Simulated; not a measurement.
Input and command of a plane-wave DFT calculation:

```yaml
crystal:
  lattice:
    - [2.1440131778, 1.2378465853, 6.9571950696]
    - [-2.1440131778, 1.2378465853, 6.9571950696]
    - [0.0, -2.4756931707, 6.9571950696]
  atoms:
    - { symbol: In, position: [0.5, 0.5, 0.5] }
    - { symbol: Ag, position: [0.0, 0.0, 0.0] }
    - { symbol: Te, position: [0.2532290567, 0.2532290567, 0.2532290567] }
    - { symbol: Te, position: [0.7467709433, 0.7467709433, 0.7467709433] }
basis:
  ecutwfc: 420
kpoints:
  mp_grid: { grid: [12, 12, 12] }
  band_path:
    path:
      - [[0.0, 0.0, 0.0], [0.5, 0.5, 0.5], [0.81222888, 0.18777112, 0.5]]
      - [[0.5, -0.18777112, 0.18777112], [0.5, 0.0, 0.0], [0.0, 0.0, 0.0], [0.34388556, -0.34388556, 0.0]]
      - [[0.65611444, 0.0, 0.34388556], [0.5, 0.0, 0.5], [0.0, 0.0, 0.0]]
    npoints: 10
hamiltonian:
  xc: pbe
scf:
  occupations: { method: gaussian, width: 0.1 }
output:
  forces: true
  stress: true
  eigenvalues: true
  populations: true
  dos: { projected: true, de: 0.02 }
  bader: false
  write_density: true
  write_potential: true
  elf: true
  volumetric_format: npy
magnetization:
  noncollinear: true
  spin_orbit: true
```

```bash
dft run input.yaml --threads 1 --pin off --max-ram 2560MiB --backend cpu --events-out ev --progress --plain --runs-dir out
```

Processor: Intel(R) Xeon(R) 6975P-C (Granite Rapids), 1 thread, on a host shared with other jobs.

Estimate time, memory and problem size.

About 4.4 min on 1 thread of Intel(R) Xeon(R) 6975P-C (Granite Rapids), with other jobs on the host, peak memory 2 GiB. It solves 78 bands at 189 k points (the mesh reduced by the symmetry that the task leaves, which can be less than the crystal's) with about 2135 plane waves, in 10 SCF iterations.
